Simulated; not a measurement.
**KCdF₃: strain energy, fitted**

KCdF₃, Pm-3m, a = 4.459 Å. The structure is a Materials Project entry; whether it is the stable form wasn't checked. The program: PBE, PAW, 420 eV, Γ-centred 6×6×6 mesh on 5 atoms, Gaussian smearing 0.02 eV; no spin polarisation. Series: strain along c alone, the other axes held, atoms fixed by symmetry; x is the strain in per cent. y is the free energy over the unstrained cell, V0 = 17.733 Å³/atom.

| x (%) | y (meV/atom) |
| --- | --- |
| -6.0 | ? |
| -4.0 | 11.04 |
| -2.0 | 2.65 |
| 0.0 | 0.00 |
| 2.0 | 2.04 |
| 4.0 | 7.71 |
| 6.0 | 16.26 |

**Question.** Fit y = c2 x² + c3 x³ to the other rows, turn c2 into a modulus, and predict the missing energy.

**Answer.** Least squares on the rows shown. y = 0.59203 x² − 0.023819 x³. In eV per unit strain² c2 is 5.920; this is C33 with relaxed ions (E = ½ C33 V0 ε²): 2 × 5.920 × 160.2 / (17.733) = 107 GPa. The unstrained cell keeps some stress along the strain, worth a slope of -0.05 meV/atom per %, which the form leaves out. At x = -6.0 the fit asked for gives 26.46 meV/atom. The run gave 26.63 meV/atom, so the fit is 0.17 meV/atom too low, within twice the rms miss on the fitted rows (0.14 meV/atom).

Symmetry holds off the tilts and polar distortions that many cubic perovskites undergo.

Cost: 14 of the runs behind this (inputs of 5 atoms) took 4.7 to 22 s of wall time each (median 8.6 s), on one thread of Intel Xeon Platinum 8259CL (Skylake/Cascade Lake). Launch command: `dft run input.yaml --threads 1 --pin off --max-ram 2560MiB --backend cpu --events-out ev --progress --plain --runs-dir out`. The hosts were shared, and the program was a development build.
